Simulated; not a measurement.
Runs of the program on FeI2. Symmetry: P-3m1, No. 164, trigonal system. The conventional cell has a = 4.040 Å, b = 4.040 Å, c = 6.750 Å, α = 90.00°, β = 90.00°, γ = 120.00°. Around I (site symmetry 3m) lie 3 Fe at 2.88 Å. Fe (site symmetry -3m) has 6 I at 2.88 Å as nearest neighbours.

```csv
spin,fixed moment (μB),pressure (GPa),moment (μB),largest force (eV/Å)
"collinear, ferromagnetic start",4.5,-2.8,4.50,(c)
"collinear, ferromagnetic start",6.0,2.2,6.00,0.37
"collinear, program default start",0.0,-9.6,0.00,(a)
"collinear, ferromagnetic start",3.0,-5.3,3.00,1.00
"collinear, ferromagnetic start",2.2,(b),2.20,1.24
"collinear, ferromagnetic start",1.5,-7.3,1.50,1.40
"collinear, ferromagnetic start",3.8,-4.0,3.80,0.79
```

Alike in all rows: task single point; level PBEsol; potentials or basis built-in PAW; cell as given; k mesh 6 × 6 × 4; cutoff (eV) 420; smearing fermi-dirac 0.05 eV.

**Question.** Estimate the missing entries.

**Answer.** (a) 2.03; (b) -6.4; (c) 0.49.

Caveats: the cell's inner coordinates are idealised or old, which leaves forces on the atoms; this functional lacks dispersion, which binds the layers, so the pressure and a relaxed spacing across them are unreliable; the total moment is fixed, so each spin has its own Fermi level; the PAW data sets come from PBE, with cores solved anew for the run's functional, which leaves a small shift of forces and pressure; the thresholds are loose for stress.

Timing: 7 timed runs behind this (PBEsol single point; inputs of 3 atoms) took 1.6 to 5.3 s of wall time each (median 3.5 s), on 2 threads of Intel Xeon Platinum 8559C (Emerald Rapids). Launch command: `dft run input.yaml --threads 2 --pin off --max-ram 5632MiB --backend cpu --events-out ev --progress --plain --runs-dir out`. The hosts were shared, so the times are rough. The program was a development build.
